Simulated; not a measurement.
**BeCo (Pm-3m): electronic heat capacity from the density of states**

These are results of an electronic-structure code, DFT PBE, scalar-relativistic, plane waves, PAW, not measurements.

Cutoff 420 eV; k points 16×16×16 on the computed 2-atom cell (Γ-centred); Gaussian smearing, width 0.10 eV; collinear spin from starting moments 0 0.47 μB.

Relaxed cell: Pm-3m, a = 2.593 Å, b = 2.593 Å, c = 2.593 Å, α = 90.00°, β = 90.00°, γ = 90.00°, 2 atoms in the primitive cell. Whether it is the stable form of this composition wasn't checked.

The density of states at the Fermi level is 1.843 states/eV in the cell of 2 atoms (1 formula unit; both spins, tetrahedra on a 24×24×24 mesh). The run ends with a moment of 0.40 μB a cell (largest on a site 0.43 μB), and the figure is for this state; a paramagnetic sample can have a quite different one. Another magnetic order, if the compound takes it, can change N(E_F) and the shape of the cell a good deal.

Question: What Sommerfeld coefficient does this give?

Answer: Per formula unit N(E_F) = 1.843 states/eV. γ = (π²/3) k_B² N(E_F) N_A = 2.357 mJ/(mol K²) per state/eV, so γ = 4.3 mJ/(mol K²), a mole of formula units. This is the bare band result: a measured γ of the same phase and magnetic order is as a rule larger by a factor 1 + λ from phonons and spin fluctuations. N(E_F) at one energy is sensitive to the mesh where the density of states has sharp peaks.

Only this magnetic start was tried.

A run of the calculation behind this (2 atoms in its input, 2 SCF iterations) took 25 s of wall time on one thread of Arm Neoverse V1. Command: `dft run input.yaml --threads 1 --pin off --max-ram 2560MiB --backend cpu --events-out ev --progress --plain --runs-dir out`. The host was shared, and the program was a development build.
